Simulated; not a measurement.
## Choice of functional: InSb

```xyz
2
Lattice="2.9190 0.0000 0.0000 0.0000 5.6180 0.0000 0.0000 0.0000 3.0660" Properties=species:S:1:pos:R:3 pbc="T T T"
In    0.0000    0.0000    0.0000
Sb    0.0000    2.8090    2.2995
```

Atom numbers follow the list: In1, Sb2.

The geometry is COD entry 1540804, unchecked; take it as a test cell. Its inner coordinates are ideal values, not refined ones.

No spin–orbit coupling, which matters for the heavy atoms here.

One fixed cell is solved with several functionals by PAW with the default files, scalar-relativistically. A positive pressure means that the functional wants a larger cell.

The PAW files were made with PBE; their cores are remade for each functional.

Sampling and basis: a Γ-centred 14×7×13 k mesh, Fermi–Dirac smearing of 0.08 eV, cutoff 420 eV, no spin polarisation.

Cutoffs: PBE 420 eV, LDA 420 eV, PBEsol 420 eV, r²SCAN 500 eV.

| setting | P (GPa) | force Sb2 z (eV/Å) | lowest level at Γ above −25 eV, from the valence-band top or, without a gap, the Fermi level (eV) |
| --- | --- | --- | --- |
| PBE | 9.91 | -0.220 | -15.13 |
| LDA | 4.52 | -0.147 | -15.02 |
| PBEsol | 6.39 | -0.189 | -15.04 |
| r²SCAN | 8.58 | -0.156 | -15.75 |

Timing: 4 timed runs behind this (inputs of 2 atoms) took 18 to 40 s of wall time each, on one thread of Intel Xeon Platinum 8488C (Sapphire Rapids), where recorded. Some hosts were shared, and the program was a development build.
